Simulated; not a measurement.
# SiC with Ta replacing C, one structure, two calculations

Cell: a supercell of SiC (zinc blende type, F-43m) built from a COD entry, with the ions relaxed around the defect (PBE).

```cif
data_TaSi27C26
_symmetry_space_group_name_H-M 'F-43m'
_symmetry_Int_Tables_number 216
_cell_length_a 13.0740
_cell_length_b 13.0740
_cell_length_c 13.0740
_cell_angle_alpha 90.000
_cell_angle_beta 90.000
_cell_angle_gamma 90.000
loop_
_atom_site_label
_atom_site_type_symbol
_atom_site_symmetry_multiplicity
_atom_site_Wyckoff_symbol
_atom_site_fract_x
_atom_site_fract_y
_atom_site_fract_z
Si1 Si 16 e 0.3976 0.1024 0.3976
Si3 Si 24 g 0.7500 0.0835 0.7500
Si5 Si 48 h 0.7509 0.9167 0.5833
Si14 Si 4 d 0.7500 0.7500 0.7500
Si18 Si 16 e 0.0833 0.5833 0.9167
Ta Ta 4 a 0.5000 0.0000 0.5000
C29 C 48 h 0.6702 0.9977 0.6702
C32 C 16 e 0.8333 0.8333 0.6667
C36 C 16 e 0.1665 0.6665 0.8335
C42 C 24 f 0.0000 0.6667 0.0000
```

One atom of each set is listed; the run and its k-mesh use a cell of 54 atoms with edges of 9.24, 9.24, 9.24 Å.

First run. Computed with an electronic-structure code: DFT, PBE, plane waves and PAW, scalar-relativistic, collinear spin, 420 eV cutoff, Γ-centred 3×3×3 k-points, Fermi–Dirac smearing 0.01 eV. Start moments as typed (μB): 1 on each Ta, none on the rest.

```json
{"site": "Si1", "V_zz (10²¹ V/m²)": "-4.75", "η": "0.00", "m (μB)": "0.00"}
{"site": "Si3", "V_zz (10²¹ V/m²)": "-1.46", "η": "0.53", "m (μB)": "0.00"}
{"site": "Si5", "V_zz (10²¹ V/m²)": "-0.46", "η": "0.14", "m (μB)": "0.00"}
{"site": "Si18", "V_zz (10²¹ V/m²)": "-0.036", "η": "0.00", "m (μB)": "0.00"}
{"site": "Ta", "V_zz (10²¹ V/m²)": "0.00", "η": "–", "m (μB)": "0.13"}
{"site": "C29", "V_zz (10²¹ V/m²)": "0.83", "η": "0.09", "m (μB)": "0.00"}
{"site": "C32", "V_zz (10²¹ V/m²)": "0.085", "η": "0.00", "m (μB)": "0.00"}
{"site": "C36", "V_zz (10²¹ V/m²)": "-0.16", "η": "0.00", "m (μB)": "0.00"}
{"site": "C42", "V_zz (10²¹ V/m²)": "0.040", "η": "0.91", "m (μB)": "0.00"}
```

Second run. The same atoms and settings, except that the functional is r2SCAN and the cutoff is 500 eV.

Problem. Given the first result, estimate the second.

Solution. 

```
site    V_zz     η  change of V_zz  m (μB)
 Si1   -5.23  0.00           -0.48    0.00
 Si3   -1.46  0.49            0.00    0.00
 Si5   -0.44  0.15           +0.02    0.00
Si18  -0.030  0.00           +0.01    0.00
  Ta    0.00     –            0.00   -0.13
 C29    0.89  0.22           +0.06   -0.01
 C32   0.090  0.00           +0.01    0.00
 C36   -0.14  0.00           +0.02    0.00
 C42  -0.044  0.95               –    0.00
```

The largest change of V_zz along a kept axis is on Si1, from -4.75 to -5.23. In per cent, |V_zz| changes by +10 on Si (all sites that start above 2). On C42 the largest principal value lies along another axis in the second run, so the two V_zz can't be compared directly. Other sites without a gradient aren't listed.

The defect repeats with the cell of 54 atoms, so it feels its images: sites between two images don't show the values beside a lone defect, and zeros or small values of η there can come from the images' arrangement. The relaxation keeps the site symmetry -43m of the start, so the impurity can't leave its site; a distortion that would localise the partly filled state isn't explored. The defect cell has no gap above 0.1 eV on its mesh, so the values can hang on the smearing and the k-mesh. Without spin–orbit coupling the gradients at and beside Ta can be off by some per cent, at some sites by more.
For the first run: The cell keeps the host's lattice, where the PBE pressure is 11 GPa. The run lost most of its start moments on Ta; a state with other moments may lie lower.
For the second run: The program didn't check the stability of this electronic state in full, so a lower one may lie near. The cell keeps the host's lattice, where the r2SCAN pressure is 8 GPa. The run lost the sense of its start on Ta, where the moments end reversed; a state with other moments may lie lower.

Of two timed runs behind this (inputs of 54 atoms), the shorter took 2.9 min of wall time and the longer 3.6 min, on 4 threads of Arm Neoverse V1. Launch command: `dft run input.yaml --threads 4 --pin off --max-ram 8192MiB --backend cpu --events-out ev --progress --plain --runs-dir out`. The machines were shared, and the program was a development build.
